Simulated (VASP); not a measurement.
## Ga2Pt under changes of volume

One of the cells (17.555 Å³/atom); the others are scaled copies at fixed shape and fractional positions:

```xyz
3
Lattice="0.0000 2.9751 2.9751 2.9751 0.0000 2.9751 2.9751 2.9751 0.0000" Properties=species:S:1:pos:R:3 pbc="T T T"
Pt    0.0000    0.0000    0.0000
Ga    4.4626    4.4626    4.4626
Ga    1.4875    1.4875    1.4875
```

- Program: VASP 6.6.1
- Functional: PBE
- Potentials or basis: VASP PAW PBE potentials, release 64 (Pt, Ga_d)
- Cutoff: 520 eV
- k mesh: 8 × 8 × 8
- Occupations: fermi-dirac, width 0.05 eV
- Spin: no spin polarisation

| volume (Å³/atom) | energy over the lowest point (meV/atom) | pressure (GPa) |
| --- | --- | --- |
| 16.178 | 90.96 | 17.0 |
| 16.522 | 58.68 | 13.1 |
| 16.867 | 34.40 | 9.6 |
| 17.555 | ? | ? |
| 17.899 | 0.66 | 1.4 |
| 18.243 | 0.00 | -0.8 |

Q: What does the run at 17.555 Å³/atom give?

A: Energy over the lowest point 6.17 meV/atom; pressure 3.8 GPa.

Worked out: A Birch-Murnaghan fit of order 3 (a polynomial in V^(-2/3)) to the other rows has its minimum at 18.12 Å³/atom with B0 = V·E''(V) = 109 GPa and B' = 5.6. It gives 6.18 meV/atom at 17.555 Å³/atom, against the run's 6.17, and -dE/dV = 3.8 GPa, against 3.8.

Energies are extrapolated to zero smearing.

Timing: 5 timed runs behind this (PBE equation of state; inputs of 3 atoms) took 17 to 24 s of wall time each (median 20 s), on one MPI rank of Intel Xeon 6975P-C (Granite Rapids). Launch command: `mpirun -np 1 vasp_std > vasp.out`. The hosts were shared with other jobs.
